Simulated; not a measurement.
**All-electron card of SrAlGeH**

```yaml
crystal:
  lattice:
    - [4.26579, 0.00000, 0.00000]
    - [-2.13290, 3.69428, 0.00000]
    - [0.00000, 0.00000, 4.96727]
  atoms:
    - { symbol: Sr, position: [0.33333, 0.66667, 0.00460] }
    - { symbol: Al, position: [0.00000, 0.00000, 0.45805] }
    - { symbol: Ge, position: [0.66667, 0.33333, 0.56130] }
    - { symbol: H, position: [0.00000, 0.00000, 0.10525] }
```

Atom numbers follow the list: Sr1, Al2, Ge3, H4.

The cell is the one relaxed in the Materials Project (mp-980057), not relaxed further here; entries there can be hypothetical.

Methods: DFT, r2SCAN, all-electron LAPW, scalar-relativistic; DFT, r2SCAN, PAW with the program's default frozen-core files, scalar-relativistic.

For LAPW: a Γ-centred 7×7×6 k mesh, Fermi–Dirac smearing of 0.02 eV, basis error target 1 meV/atom, no spin polarisation. PAW takes a cutoff of 500 eV at this cell (files made with PBE, cores remade for this functional). The runs share mesh, smearing and spin set-up. Values come from LAPW unless marked.

```
Pressure at this cell                                                                                                  : -0.78 GPa
Band gap                                                                                                               : 1.02 eV, indirect from A (0, 0, 0.5) to M (0.5, 0, 0)
Stress xx, yy, zz (compression positive)                                                                               : -0.98, -0.98, -0.37 GPa
Largest force                                                                                                          : 0.153 eV/Å on H4
Smallest direct gap on the path                                                                                        : 1.60 eV
Löwdin charges (with 0.24 e of the cell spilling out of the atomic basis, so their sizes and signs hang on that basis) : Sr1 1.76, Al2 -0.12, Ge3 -1.03, H4 -0.37 e
Bader charges (from the PAW run)                                                                                       : Sr1 +1.43, Al2 +1.79, Ge3 -2.37, H4 -0.85 e
Volume per atom                                                                                                        : 19.57 Å³
```

Cost: of two timed runs behind this (inputs of 4 atoms), the shorter needed 52 s of wall time and the longer 69 s, on one thread (processor not recorded). The program was a development build.
